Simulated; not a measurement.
**LaC2: one contact scaled**

One table from this session's results is given with a row withheld; the runs are named, their logs left out.

Method: DFT PBE, with the methods named in each step.

8 further runs of the same task are left out: 5 for a broken database entry, 3 that didn't finish.

## The system as given

It takes space group I4/mmm (No. 139, tetragonal). Conventional cell: a = 3.934 Å, b = 3.934 Å, c = 6.572 Å, α = 90.00°, β = 90.00°, γ = 90.00°. Around La (site symmetry 4/mmm) lie 10 C at 2.65 to 2.85 Å. C (site symmetry 4mm) is surrounded by 1 C at 1.27 Å.

As a file:

```cif
data_structure
_symmetry_space_group_name_H-M 'P 1'
_symmetry_Int_Tables_number 1
_cell_length_a 4.3053
_cell_length_b 4.3053
_cell_length_c 4.3053
_cell_angle_alpha 125.629
_cell_angle_beta 125.629
_cell_angle_gamma 80.499
_cell_volume 50.86
loop_
_atom_site_label
_atom_site_type_symbol
_atom_site_fract_x
_atom_site_fract_y
_atom_site_fract_z
_atom_site_occupancy
La1 La 0.00000 0.00000 0.00000 1
C1 C 0.40300 0.40300 0.00000 1
C2 C 0.59700 0.59700 0.00000 1
```

Atoms are numbered in the order of the input: La1, C2, C3.

The first run:

input.yaml

```yaml
crystal:
  lattice:
    - [-1.967, 1.967, 3.286]
    - [1.967, -1.967, 3.286]
    - [1.967, 1.967, -3.286]
  atoms:
    - { symbol: La, position: [0.0, 0.0, 0.0] }
    - { symbol: C, position: [0.403, 0.403, 0.0] }
    - { symbol: C, position: [0.597, 0.597, 0.0] }
kpoints:
  mp_grid: { grid: [10, 10, 10] }
scf:
  occupations: { method: fermi_dirac, width: 0.05 }
hamiltonian:
  xc: pbe
  pseudopotentials: { kind: all_electron, lapw: { basis_error: 0.001 } }
output:
  forces: true
  stress: true
  eigenvalues: true
  populations: true
```

The run is started by

```console
dft run input.yaml --threads 1 --pin off --max-ram 3072MiB --backend cpu --events-out ev --progress --plain --runs-dir out
```

Steps of the session up to this table: The bond as given, LAPW; Shortest bond scaled by 1, PAW; Shortest bond scaled by 1, norm-conserving; Shortest bond scaled by 1.05, LAPW; Shortest bond scaled by 1.05, PAW; Shortest bond scaled by 0.75, PAW; Shortest bond scaled by 0.7, PAW.

One of the session's tables, all rows but one given; the rest of the session is left out.

| method | length (Å) | F from the given length (eV/cell) | force along the bond (eV/Å) | pressure (GPa) | largest force (eV/Å) |
| --- | --- | --- | --- | --- | --- |
| LAPW | 1.275 | 0.000 | 1.237 | 2.25 | 1.237 |
| LAPW | 1.339 | ? | ? | ? | ? |
| PAW | 0.892 | 12.117 | 90.914 | 82.11 | 90.914 |
| PAW | 0.956 | 7.318 | 61.256 | 59.00 | 61.256 |
| PAW | 1.275 | 0.000 | 1.256 | 2.24 | 1.256 |
| PAW | 1.339 | 0.041 | -2.319 | -1.95 | 2.319 |
| norm-conserving | 1.275 | 0.000 | 1.203 | 2.21 | 1.203 |

Q: Estimate the row for LAPW, 1.339 from the others.

The run gave: F from the given length (eV/cell): 0.042; force along the bond (eV/Å): -2.327; pressure (GPa): -1.92; largest force (eV/Å): 2.327. In the column «F from the given length (eV/cell)» it lies between PAW, 1.339 (0.041) and PAW, 0.956 (7.318).

To keep in mind: Warnings in the runs' records: gradients without spin orbit.

Cost: 7 timed runs behind this (inputs of 3 atoms) needed 7 s to 2.3 min of wall time each (median 8.1 s), on one thread of Arm Neoverse V1. The hosts were shared, so the times are rough. The program was a development build.
